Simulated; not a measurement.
# LaOF (R-3m): equation of state and elastic constants

The task here is to estimate one member of a computed series from the others.

Program: an electronic-structure code. Level of theory: DFT PBE, scalar-relativistic, plane waves, PAW. These are calculated values, not measurements.

2 further runs of the same task are left out: 2 that didn't finish.

**Starting point**

It takes space group R-3m (No. 166, trigonal). Conventional cell: a = 4.065 Å, b = 4.065 Å, c = 20.373 Å, α = 90.00°, β = 90.00°, γ = 120.00°. Around La (site symmetry 3m) lie 4 O at 2.40 to 2.43 Å and 4 F at 2.59 to 2.65 Å. O (site symmetry 3m) is surrounded by 4 La at 2.40 to 2.43 Å. Around F (site symmetry 3m) lie 4 La at 2.59 to 2.65 Å.

Coordinates:

```xyz
6
Lattice="2.0327 1.1736 6.7910 -2.0327 1.1736 6.7910 0.0000 -2.3472 6.7910" Properties=species:S:1:pos:R:3 pbc="T T T"
La    0.0000    0.0000    4.9152
La    0.0000    0.0000   15.4576
O     0.0000    0.0000    2.5128
O     0.0000    0.0000   17.8601
F     0.0000    0.0000    7.5640
F     0.0000    0.0000   12.8089
```

An earlier run at PBE left this cell at 16.200 Å³/atom and 0.02 GPa (8×8×8 mesh).

Volume factors to run: 0.980, 1.020, 0.960, 1.040, 1.070, 1.100, 0.945.

The first run:

Input file input.yaml:

```yaml
crystal:
  lattice:
    - [2.019056917, 1.1657030546, 6.7453795693]
    - [-2.019056917, 1.1657030546, 6.7453795693]
    - [0.0, -2.3314061091, 6.7453795693]
  atoms:
    - { symbol: La, position: [0.2412635457, 0.2412635457, 0.2412635457] }
    - { symbol: La, position: [0.7587364543, 0.7587364543, 0.7587364543] }
    - { symbol: O, position: [0.123341186, 0.123341186, 0.123341186] }
    - { symbol: O, position: [0.876658814, 0.876658814, 0.876658814] }
    - { symbol: F, position: [0.3712760024, 0.3712760024, 0.3712760024] }
    - { symbol: F, position: [0.6287239976, 0.6287239976, 0.6287239976] }
basis:
  ecutwfc: 420
  ecutrho_ratio: 4
kpoints:
  mp_grid: { grid: [8, 8, 8] }
hamiltonian:
  xc: pbe
scf:
  occupations: { method: gaussian, width: 0.05 }
output:
  forces: true
  stress: true
  eigenvalues: true
relax:
  f_tol: 0.01
  max_steps: 40
  cell: { stress_tol: 0.1, fix: [volume] }
```

The run is started by

```console
$ dft run input.yaml --threads 4 --pin off --max-ram 8192MiB --backend cpu --events-out ev --progress --plain --runs-dir out
```

Steps of the session up to this table: Scaling the volume by 0.980; Volume × 1.020; Scaling the volume by 0.960; Scaling the volume by 1.040; At 1.070 of the relaxed volume; Scaling the volume by 1.100; Scaling the volume by 0.945.

One of the session's tables, all rows but one given; the rest of the session is left out.

It belongs to the step «The fit». 

| volume (Å³/atom) | energy (meV/atom) | pressure (GPa) | gap (eV) |
| --- | --- | --- | --- |
| 15.309 | 18.35 | 6.98 | 4.39 |
| 15.552 | 9.42 | 4.84 | 4.37 |
| 15.876 | 2.29 | 2.28 | 4.34 |
| 16.200 | 0.00 | 0.02 | 4.31 |
| 16.524 | 1.96 | -1.93 | 4.28 |
| 16.848 | ? | ? | ? |
| 17.334 | 21.52 | -5.43 | 4.24 |
| 17.820 | 38.84 | -5.61 | 4.26 |

Q: Estimate the row for volume (Å³/atom) = 16.848 from the others.

Worked estimate for «energy (meV/atom)». A straight line through the neighbours (16.524, 1.96) and (17.334, 21.52) gives 1.96 + (21.52 − 1.96) × (16.848 − 16.524) / (17.334 − 16.524) = 9.78; a parabola fitted to 4 rows on both sides gives 8.21.

The run gave: energy (meV/atom): 7.61; pressure (GPa): -3.60; gap (eV): 4.26. In «energy (meV/atom)» the line misses by +2.17 and the parabola by +0.60.

Wall-clock times with 6 atoms in the input, where recorded: PBE fixed-volume relaxation (7 runs), 15 to 33 s each; PBE single point, 20 s; PBE elastic-constant run, 3.1 min. They ran on 4 threads of Arm Neoverse V2. The times give a sense of scale, and aren't a controlled comparison. The hosts were shared, so the times are rough. The program was a development build.
